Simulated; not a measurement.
Energy landscape near a Si structure

Computed with DFT PBEsol, scalar-relativistic, plane waves, PAW.

Cutoff 420 eV; k points 12×12×12 on the computed 4-atom cell (Γ-centred); Gaussian smearing, width 0.10 eV; no spin polarisation.

Reference cell:

```
Si
1.0
     0.00000    2.65990    4.64324
     2.42227    0.00000    4.64324
     2.42227    2.65990    0.00000
Si
4
Direct
  0.72739 0.27261 0.72739
  0.27261 0.72739 0.27261
  0.77977 0.77977 0.22023
  0.22023 0.22023 0.77977
```

Each variant moves atoms of this cell by the vectors given, if any (Å), and then applies a symmetric strain (tensor components, Cartesian axes). The reference cell isn't relaxed at this level. Energies are per atom at zero smearing, counted from the lowest variant. Pressure is positive in compression.

1. no strain; moves: Si1 (0.000, 0.090, 0.000)
2. no strain; moves: Si2 (-0.145, 0.037, 0.000)
3. strain (xx yy zz yz xz xy, %) 6.12 -1.12 3.65 0.00 0.00 0.00; moves: Si1 (0.000, 0.031, 0.000); Si2 (0.000, -0.031, 0.000); Si3 (0.000, 0.000, -0.138); Si4 (0.000, 0.000, 0.138)
4. strain (xx yy zz yz xz xy, %) 3.07 -0.86 1.21 0.79 0.81 -0.43; moves: Si1 (0.000, -0.023, 0.055); Si2 (0.038, 0.060, 0.005); Si3 (-0.050, -0.037, -0.031); Si4 (0.012, 0.000, -0.029)

Question: Order the variants by energy, lowest first.

Answer: 1 (0.0 meV/atom), 2 (17.4 meV/atom), 4 (21.6 meV/atom), 3 (45.0 meV/atom).

Question: Order them by pressure, highest first.

Answer: 2 (1.55 GPa), 1 (0.94 GPa), 4 (-2.28 GPa), 3 (-8.29 GPa).

This form isn't the element's structure at ambient conditions.

Cost: 4 timed runs behind this (PBEsol single point; inputs of 4 atoms) took 11 to 58 s of wall time each, on one thread (processor not recorded). The program was a development build.
